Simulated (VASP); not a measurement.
# SiO2 (Quartz) (P3_121) in VASP: settings compared

One crystal, SiO2 (Quartz), is run at these levels: PBE+D3(BJ), PBEsol; tasks: relaxation of shape and atoms at fixed volume, relaxation of cell and atoms.

Everything below comes from runs of VASP 6.6.1. Logs are shortened: lines on timing, memory, paths and dates and some standing lists are left out, and cuts for length are marked.

## 1. Starting point

The structure is trigonal, space group P3_121 (No. 152). Conventional cell: a = 4.916 Å, b = 4.916 Å, c = 5.409 Å, α = 90.00°, β = 90.00°, γ = 120.00°. Around Si (site symmetry 2) lie 4 O at 1.61 Å. Around O (site symmetry 1) lie 2 Si at 1.61 Å.

## 2. Relaxation of shape and atoms at fixed volume, PBE+D3(BJ) (a relaxed cell with its volume scaled by 1.04)

Contents of INCAR:

```
SYSTEM = SiO2
PREC     = Accurate       ! precision mode
ENCUT    = 600            ! plane-wave cutoff, eV
EDIFF    = 1E-7           ! SCF threshold, eV
ISMEAR   = 0              ! smearing method
SIGMA    = 0.03           ! smearing width, eV
LREAL    = .FALSE.        ! projectors in reciprocal space
LASPH    = .TRUE.         ! aspherical terms in the spheres
NELM     = 80             ! most SCF steps
ALGO     = Normal         ! electronic algorithm
ISIF     = 4              ! what is computed and relaxed
LWAVE    = .FALSE.        ! write WAVECAR
LCHARG   = .FALSE.        ! write CHGCAR
GGA      = PE             ! functional
IVDW     = 12             ! dispersion correction
IBRION   = 2              ! ionic algorithm
NSW      = 40             ! ionic steps
EDIFFG   = -0.01          ! ionic threshold
KPAR     = 4
```

Contents of KPOINTS:

```
regular mesh
0
G
  6 6 5
  0 0 0
```

Contents of POSCAR:

```
SiO2                                    
1.0
    4.9758667911     -0.0000000000      0.0000000000
   -2.4879333956      4.3092270470      0.0000000000
   -0.0000000000      0.0000000000      5.4916090758
  Si              O             
     3     6
Direct
     0.5345285951607902    1.0000000000000000    0.3333333332999970
     0.0000000000000000    0.5345285951607902    0.6666666667000030
     0.4654714048392097    0.4654714048392097    0.0000000000000000
     0.1354781726754608    0.4101542331667137    0.8871536313824081
     0.5898457668332864    0.7253239395087471    0.2204869646824051
     0.2746760604912528    0.8645218273245392    0.5538202980824111
     0.4101542331667137    0.1354781726754608    0.1128463686175919
     0.7253239395087471    0.5898457668332864    0.7795130353175949
     0.8645218273245392    0.2746760604912528    0.4461797019175889
```

Potentials or basis: VASP PAW PBE potentials, release 64 (Si, O).

Command:

```sh
cat potpaw_PBE.64/Si/POTCAR potpaw_PBE.64/O/POTCAR > POTCAR
mpirun -np 4 vasp_std > vasp.out
```

OUTCAR:

```text
SYSTEM = SiO2
   PREC = Accurate
   ENCUT = 600
   EDIFF = 1E-7
   ISMEAR = 0
   LREAL = .FALSE.
   LASPH = .TRUE.
   NELM = 80
   ISIF = 4
   GGA = PE
   IVDW = 12
   IBRION = 2
   NSW = 40
   EDIFFG = -0.01
 IVDW          = 12

 ion  position               nearest neighbor table
   1  0.535  0.000  0.333-   9 1.64   5 1.64   7 1.65   6 1.65   3 3.10   3 3.10   2 3.10   2 3.10

   2  0.000  0.535  0.667-   8 1.64   6 1.64   4 1.65   9 1.65   3 3.10   3 3.10   1 3.10   1 3.10

   3  0.465  0.465  0.000-   4 1.64   7 1.64   8 1.65   5 1.65   2 3.10   2 3.10   1 3.10   1 3.10

   4  0.135  0.410  0.887-   3 1.64   2 1.65
   5  0.590  0.725  0.220-   1 1.64   3 1.65
   6  0.275  0.865  0.554-   2 1.64   1 1.65
   7  0.410  0.135  0.113-   3 1.64   1 1.65
   8  0.725  0.590  0.780-   2 1.64   3 1.65
   9  0.865  0.275  0.446-   1 1.64   2 1.65

  LATTYP: Found a hexagonal cell.
 ALAT       =     4.9758667911
 C/A-ratio  =     1.1036487322

  Lattice vectors:

 A1 = (   4.9758667911,   0.0000000000,   0.0000000000)
 A2 = (  -2.4879333956,   4.3092270470,   0.0000000000)
 A3 = (   0.0000000000,   0.0000000000,   5.4916090758)

Analysis of symmetry for initial positions (statically):
=====================================================================
 Subroutine PRICEL returns:
 Original cell was already a primitive cell.

 Routine SETGRP: Setting up the symmetry group for a
 hexagonal supercell.

 Subroutine GETGRP returns: Found  6 space group operations
 (whereof  2 operations were pure point group operations)
 out of a pool of 24 trial point group operations.

The static configuration has the point symmetry C_2 .
 The point group associated with its full space group is D_3 .

Analysis of symmetry for dynamics (positions and initial velocities):
=====================================================================
 Subroutine PRICEL returns:
 Original cell was already a primitive cell.

 Routine SETGRP: Setting up the symmetry group for a
 hexagonal supercell.

 Subroutine GETGRP returns: Found  6 space group operations
 (whereof  2 operations were pure point group operations)
 out of a pool of 24 trial point group operations.

The dynamic configuration has the point symmetry C_2 .
 The point group associated with its full space group is D_3 .

 Subroutine INISYM returns: Found  6 space group operations
 (whereof  2 operations are pure point group operations),
 and found     1 'primitive' translations

----------------------------------------------------------------------------------------

                                     Primitive cell

  volume of cell :     117.7518

  direct lattice vectors                    reciprocal lattice vectors
     4.975866791  0.000000000  0.000000000     0.200970010  0.116030090  0.000000000
    -2.487933396  4.309227047  0.000000000     0.000000000  0.232060179  0.000000000
     0.000000000  0.000000000  5.491609076     0.000000000  0.000000000  0.182095992

  length of vectors
     4.975866791  4.975866791  5.491609076     0.232060179  0.232060179  0.182095992

  position of ions in fractional coordinates (direct lattice)
     0.534528595  0.000000000  0.333333333
     0.000000000  0.534528595  0.666666667
     0.465471405  0.465471405  0.000000000
     0.135478173  0.410154233  0.887153631
     0.589845767  0.725323940  0.220486965
     0.274676060  0.864521827  0.553820298
     0.410154233  0.135478173  0.112846369
     0.725323940  0.589845767  0.779513035
     0.864521827  0.274676060  0.446179702

  ion indices of the primitive-cell ions
   primitive index   ion index
                 1           1
                 2           2
                 3           3
                 4           4
                 5           5
                 6           6
                 7           7
                 8           8
                 9           9

----------------------------------------------------------------------------------------

 KPOINTS: regular mesh

Automatic generation of k-mesh.
 Grid dimensions read from file:
 generate k-points for:    6    6    5

 Generating k-lattice:

  Cartesian coordinates                     Fractional coordinates (reciprocal lattice)
     0.033495002  0.019338348  0.000000000     0.166666667  0.000000000  0.000000000
     0.000000000  0.038676697  0.000000000     0.000000000  0.166666667  0.000000000
     0.000000000  0.000000000  0.036419198     0.000000000  0.000000000  0.200000000

  Length of vectors
     0.038676697  0.038676697  0.036419198

  Shift w.r.t. Gamma in fractional coordinates (k-lattice)
     0.000000000  0.000000000  0.000000000

 Subroutine IBZKPT returns following result:
 ===========================================

 Found     27 irreducible k-points:

 Following reciprocal coordinates:
            Coordinates               Weight
  0.000000  0.000000  0.000000      1.000000
  0.166667  0.000000  0.000000      6.000000
  0.333333  0.000000  0.000000      6.000000
  0.500000  0.000000  0.000000      3.000000
  0.166667  0.166667  0.000000      6.000000
  0.333333  0.166667  0.000000     12.000000
[... 16 lines left out ...]
  0.500000  0.000000  0.400000      6.000000
  0.166667  0.166667  0.400000     12.000000
 [... further k-points ...]
   k-points           NKPTS =     27   k-points in BZ     NKDIM =     27   number of bands    NBANDS=     29
   number of dos      NEDOS =    301   number of ions     NIONS =      9
   total plane-waves  NPLWV =  76800
   dimension x,y,z NGX =    40 NGY =   40 NGZ =   48
   dimension x,y,z NGXF=    80 NGYF=   80 NGZF=   96
   ions per type =               3   6
   NGX,Y,Z   is equivalent  to a cutoff of  13.36, 13.36, 14.53 a.u.
   NGXF,Y,Z  is equivalent  to a cutoff of  26.73, 26.73, 29.06 a.u.
 SYSTEM =  SiO2
   PREC   = accura    normal or accurate (medium, high low for compatibility)
   ISTART =      0    job   : 0-new  1-cont  2-samecut
   ICHARG =      2    charge: 1-file 2-atom 10-const
   ISPIN  =      1    spin polarized calculation?
   LNONCOLLINEAR =      F non collinear calculations
   LSORBIT =      F    spin-orbit coupling
   LASPH  =      T    aspherical Exc in radial PAW
   ENCUT  =  600.0 eV  44.10 Ry    6.64 a.u.   9.94  9.94 10.97*2*pi/ulx,y,z
   NELM   =     80;   NELMIN=  2; NELMDL= -5     # of ELM steps
   EDIFF  = 0.1E-06   stopping-criterion for ELM
   LREAL  =      F    real-space projection
   EDIFFG = -.1E-01   stopping-criterion for IOM
   NSW    =     40    number of steps for IOM
   IBRION =      2    ionic relax: 0-MD 1-quasi-New 2-CG
   NFREE  =      1    steps in history (QN), initial steepest desc. (CG)
   ISIF   =      4    stress and relaxation
   ISYM   =      2    0-nonsym 1-usesym 2-fastsym
   POTIM  = 0.5000    time-step for ionic-motion
   TEBEG  =    0.0;   TEEND  =   0.0 temperature during run
   PSTRESS=    0.0 pullay stress
   NELECT =      48.0000    total number of electrons
   NUPDOWN=      -1.0000    fix difference up-down
   EMIN   =  10.00;   EMAX   =-10.00  energy-range for DOS
   EFERMI =   0.00;   METHOD = LEGACY
   ISMEAR =     0;   SIGMA  =   0.03  broadening in eV -4-tet -1-fermi 0-gaus
   EFERMI_NEDOS =   21; number of points for ismear=-14 and -15
   IALGO  =     38    algorithm
   IMIX   =      4    mixing-type and parameters
     AMIX     =   0.40;   BMIX     =  1.00
     AMIX_MAG =   1.60;   BMIX_MAG =  1.00
  volume/ion in A,a.u.               =      13.08        88.29
  Fermi-wavevector in a.u.,A,eV,Ry     =   1.213853  2.293849 20.047347  1.473438
  Thomas-Fermi vector in A             =   2.349291
   LORBIT       =      0    0 simple, 1 ext, 2 COOP (PROOUT), +10 PAW based schemes
   GGA     = PE    functional components
   LHFCALC =     F    Hartree Fock is set to
   AEXX    =    0.0000 exact exchange contribution
   IVDW    =    12    specifies the selected vdW correction
   LEPSILON=     F    determine dielectric tensor
   LRPA    =     F    only Hartree local field effects (RPA)
 conjugate gradient relaxation of ions
 non-spin polarized calculation
 Gauss-broadening in eV      SIGMA  =   0.03
  energy-cutoff  :      600.00
  volume of cell :      117.75
 maximum number of plane-waves:      3948
   NGX = 19   NGY = 19   NGZ = 21

--------------------------------------- Ionic step        1  -------------------------------------------

 number of electron      48.0000006 magnetization

 Free energy of the ion-electron system (eV)
  ---------------------------------------------------
  ext. energy  EPLUGINS =         0.00000000
  ---------------------------------------------------
  free energy    TOTEN  =       -71.07407365 eV

  energy without entropy =      -71.07407365  energy(sigma->0) =      -71.07407365

------------------------ aborting loop because EDIFF is reached ----------------------------------------

 Edisp (eV)   -1.23136

 E8    (eV) :    -0.4168

  FORCE on cell =-STRESS in cart. coord.  units (eV):
  Direction    XX          YY          ZZ          XY          YZ          ZX
  --------------------------------------------------------------------------------------
  -------------------------------------------------------------------------------------
  Total      -5.01149    -5.01149    -5.11013     0.00000    -0.00000     0.00000
  in kB     -68.18822   -68.18822   -69.53036     0.00000    -0.00000     0.00000
  external pressure =      -68.64 kB  Pullay stress =        0.00 kB
[... 118 lines left out ...]
  FREE ENERGIE OF THE ION-ELECTRON SYSTEM (eV)
  ---------------------------------------------------
  free  energy   TOTEN  =       -72.3612213700 eV

  energy  without entropy=      -72.3612213700  energy(sigma->0) =      -72.36122137

[... ionic steps 4 to 15 ...]

--------------------------------------- Ionic step       16  -------------------------------------------

 number of electron      48.0000018 magnetization

------------------------ aborting loop because EDIFF is reached ----------------------------------------

 Edisp (eV)   -1.22823

 E8    (eV) :    -0.4153
[... 83 lines left out ...]
  energy  without entropy=      -72.3856490335  energy(sigma->0) =      -72.38564903

--------------------------------------- Ionic step       18  -------------------------------------------

 number of electron      48.0000017 magnetization

 Free energy of the ion-electron system (eV)
  ---------------------------------------------------
  ext. energy  EPLUGINS =         0.00000000
  ---------------------------------------------------
  free energy    TOTEN  =       -71.15751109 eV

  energy without entropy =      -71.15751109  energy(sigma->0) =      -71.15751109

 E-fermi :   0.9737     XC(G=0):  -9.0200

 val. band max:        0.7913657728   @ k =   0.3333   0.3333   0.0000
 cond. band min:       6.5273339358   @ k =   0.0000   0.0000   0.0000
 fundamental gap:      5.7359681630
 Fermi energy:         0.9737181316

 k-point     1 :       0.0000    0.0000    0.0000
  band No.  band energies     occupation
      1     -18.4746      2.00000
      2     -17.0152      2.00000
      3     -17.0152      2.00000
      4     -16.4034      2.00000
      5     -16.3760      2.00000
      6     -16.3760      2.00000
[... 757 lines left out ...]
     28      10.3646      0.00000
     29      10.7526      0.00000

 [... further k-points ...]

------------------------ aborting loop because EDIFF is reached ----------------------------------------

 Edisp (eV)   -1.22821

 E8    (eV) :    -0.4153

  FORCE on cell =-STRESS in cart. coord.  units (eV):
  Direction    XX          YY          ZZ          XY          YZ          ZX
  --------------------------------------------------------------------------------------
  -------------------------------------------------------------------------------------
  Total      -1.05927    -1.05927    -0.99440     0.00000    -0.00000    -0.00000
  in kB     -14.41277   -14.41277   -13.53023     0.00000    -0.00000    -0.00000
  external pressure =      -14.12 kB  Pullay stress =        0.00 kB
[... 24 lines left out ...]
  FREE ENERGIE OF THE ION-ELECTRON SYSTEM (eV)
  ---------------------------------------------------
  free  energy   TOTEN  =       -72.3857184756 eV

  energy  without entropy=      -72.3857184756  energy(sigma->0) =      -72.38571848

 reached required accuracy - stopping structural energy minimisation
```

Wall time 4.8 min (4 MPI ranks of Intel Xeon Platinum 8259CL at 2.50GHz (Skylake/Cascade Lake), shared host); peak memory 0.32 GiB.

Results:

```
Free energy                  : -72.3857 eV
Energy gained by relaxing    : 8.9 meV/atom
Ionic steps                  : 18
Pressure after relaxing      : -1.4 GPa
Largest force after relaxing : 0.007 eV/Å
Band gap on the k mesh       : 5.74 eV, indirect (least direct gap 6.05 eV)
Dispersion energy per atom   : -0.136 eV
```

Forces in eV/Å, atoms in the order of the input:
```
Si   0.005  0.000  0.000
Si  -0.002  0.004  0.000
Si  -0.002 -0.004  0.000
O    0.006 -0.001  0.003
O   -0.002  0.006  0.003
O   -0.004 -0.005  0.003
O   -0.004  0.005 -0.003
O    0.006  0.001 -0.003
O   -0.002 -0.006 -0.003
```

Stress tensor (GPa, compression positive):
```
-1.44  0.00  0.00
 0.00 -1.44  0.00
 0.00  0.00 -1.35
```

Step by step:
| step | energy change (eV) | largest force (eV/Å) | pressure (GPa) |
| --- | --- | --- | --- |
| 1 | 0.0000 | 0.4149 | -6.86 |
| 2 | -0.0387 | 0.2322 | -5.21 |
| 3 | -0.0558 | 0.1722 | -3.18 |
| 4 | -0.0642 | 0.2014 | -2.80 |
| 5 | -0.0665 | 0.3056 | -2.47 |
| 6 | -0.0690 | 0.2660 | -2.39 |
| 7 | -0.0745 | 0.1602 | -2.15 |
| 8 | -0.0769 | 0.1230 | -1.67 |
| 9 | -0.0774 | 0.0688 | -1.81 |
| 10 | -0.0777 | 0.0649 | -1.79 |
| 11 | -0.0786 | 0.0536 | -1.72 |
| 12 | -0.0798 | 0.0313 | -1.58 |
| 13 | -0.0797 | 0.0484 | -1.31 |
| 14 | -0.0801 | 0.0170 | -1.44 |
| 15 | -0.0802 | 0.0148 | -1.43 |
| 16 | -0.0802 | 0.0164 | -1.43 |
| 17 | -0.0802 | 0.0141 | -1.43 |
| 18 | -0.0803 | 0.0071 | -1.41 |

Final structure:
```cif
data_structure
_symmetry_space_group_name_H-M 'P 1'
_symmetry_Int_Tables_number 1
_cell_length_a 4.9838
_cell_length_b 4.9838
_cell_length_c 5.4742
_cell_angle_alpha 90.000
_cell_angle_beta 90.000
_cell_angle_gamma 120.000
_cell_volume 117.75
loop_
_atom_site_label
_atom_site_type_symbol
_atom_site_fract_x
_atom_site_fract_y
_atom_site_fract_z
_atom_site_occupancy
Si1 Si 0.52800 0.00000 0.33333 1
Si2 Si 0.00000 0.52800 0.66667 1
Si3 Si 0.47200 0.47200 0.00000 1
O1 O 0.14960 0.41329 0.87836 1
O2 O 0.58671 0.73630 0.21170 1
O3 O 0.26370 0.85040 0.54503 1
O4 O 0.41329 0.14960 0.12164 1
O5 O 0.73630 0.58671 0.78830 1
O6 O 0.85040 0.26370 0.45497 1
```

Levels at points of the mesh, in eV from the valence-band top:
```
           k point  band 20  band 21  band 22  band 23  band 24  band 25  band 26  band 27  band 28  band 29
(0.00, 0.00, 0.00)    -0.97    -0.97    -0.62    -0.31    -0.31     5.74     9.12     9.12     9.49     9.49
(0.50, 0.00, 0.00)    -1.07    -1.01    -0.76    -0.26    -0.03     7.93     8.71     9.45     9.51    10.27
```

Caveat: an odd mesh through Γ misses points on the zone boundary, where band edges often lie.

## 3. Relaxation of shape and atoms at fixed volume, PBE+D3(BJ) (a relaxed cell with its volume scaled by 1.06)

INCAR is that of step 2.

KPOINTS is that of step 2.

POSCAR: that of step 2 with these lines changed.

```diff
@@ -2,5 +2,5 @@
 1.0
-    4.9758667911     -0.0000000000      0.0000000000
-   -2.4879333956      4.3092270470      0.0000000000
-   -0.0000000000      0.0000000000      5.4916090758
+    5.0075610647     -0.0000000000      0.0000000000
+   -2.5037805323      4.3366750930      0.0000000000
+   -0.0000000000      0.0000000000      5.5265884206
   Si              O
```

Potentials or basis: VASP PAW PBE potentials, release 64 (Si, O).

Command:

```sh
cat potpaw_PBE.64/Si/POTCAR potpaw_PBE.64/O/POTCAR > POTCAR
mpirun -np 4 vasp_std > vasp.out
```

Wall time 5.5 min (4 MPI ranks of Intel Xeon Platinum 8259CL at 2.50GHz (Skylake/Cascade Lake), shared host); peak memory 0.33 GiB.

It converged, with:

```
Free energy                  : -72.3681 eV
Energy gained by relaxing    : 19.4 meV/atom
Ionic steps                  : 21
Pressure after relaxing      : -1.9 GPa
Largest force after relaxing : 0.008 eV/Å
Band gap on the k mesh       : 5.69 eV, indirect (least direct gap 6.02 eV)
Dispersion energy per atom   : -0.133 eV
```

Forces on the atoms (eV/Å):
```
Si  -0.008  0.000  0.000
Si   0.004 -0.007  0.000
Si   0.004  0.007  0.000
O   -0.006 -0.003 -0.001
O    0.005 -0.004 -0.001
O    0.001  0.007 -0.001
O    0.001 -0.007  0.001
O   -0.006  0.003  0.001
O    0.005  0.004  0.001
```

Step by step:
```tsv
step	energy change (eV)	largest force (eV/Å)	pressure (GPa)
1	0.0000	0.5977	-9.80
2	-0.0809	0.3411	-7.59
3	-0.1193	0.2566	-4.72
4	-0.1371	0.3002	-4.19
5	-0.1411	0.4388	-3.79
6	-0.1467	0.3826	-3.69
7	-0.1593	0.2220	-3.36
8	-0.1659	0.1855	-2.72
9	-0.1666	0.1212	-2.87
10	-0.1676	0.1109	-2.81
11	-0.1702	0.0829	-2.65
12	-0.1734	0.0820	-2.32
13	-0.1722	0.1232	-1.73
14	-0.1742	0.0803	-2.09
15	-0.1740	0.1103	-1.96
16	-0.1745	0.0285	-2.03
17	-0.1747	0.0164	-1.98
18	-0.1749	0.0101	-1.86
19	-0.1749	0.0160	-1.87
20	-0.1749	0.0186	-1.87
21	-0.1750	0.0080	-1.88
```

Final structure:
```yaml
crystal:
  lattice:
    - [5.01725, 0.00000, 0.00000]
    - [-2.50862, 4.34506, 0.00000]
    - [0.00000, 0.00000, 5.50527]
  atoms:
    - { symbol: Si, position: [0.52422, 0.00000, 0.33333] }
    - { symbol: Si, position: [0.00000, 0.52422, 0.66667] }
    - { symbol: Si, position: [0.47578, 0.47578, 0.00000] }
    - { symbol: O, position: [0.15778, 0.41459, 0.87274] }
    - { symbol: O, position: [0.58541, 0.74319, 0.20608] }
    - { symbol: O, position: [0.25681, 0.84222, 0.53941] }
    - { symbol: O, position: [0.41459, 0.15778, 0.12726] }
    - { symbol: O, position: [0.74319, 0.58541, 0.79392] }
    - { symbol: O, position: [0.84222, 0.25681, 0.46059] }
```

Levels at points of the mesh, in eV from the valence-band top:
```csv
k point,band 20,band 21,band 22,band 23,band 24,band 25,band 26,band 27,band 28,band 29
"(0.00, 0.00, 0.00)",-0.94,-0.94,-0.51,-0.33,-0.33,5.69,9.08,9.08,9.35,9.35
"(0.50, 0.00, 0.00)",-1.08,-1.02,-0.80,-0.26,-0.02,7.85,8.63,9.44,9.51,10.13
```

Caveat: an odd mesh through Γ misses points on the zone boundary, where band edges often lie.

(Continued in part 2 of 2.)
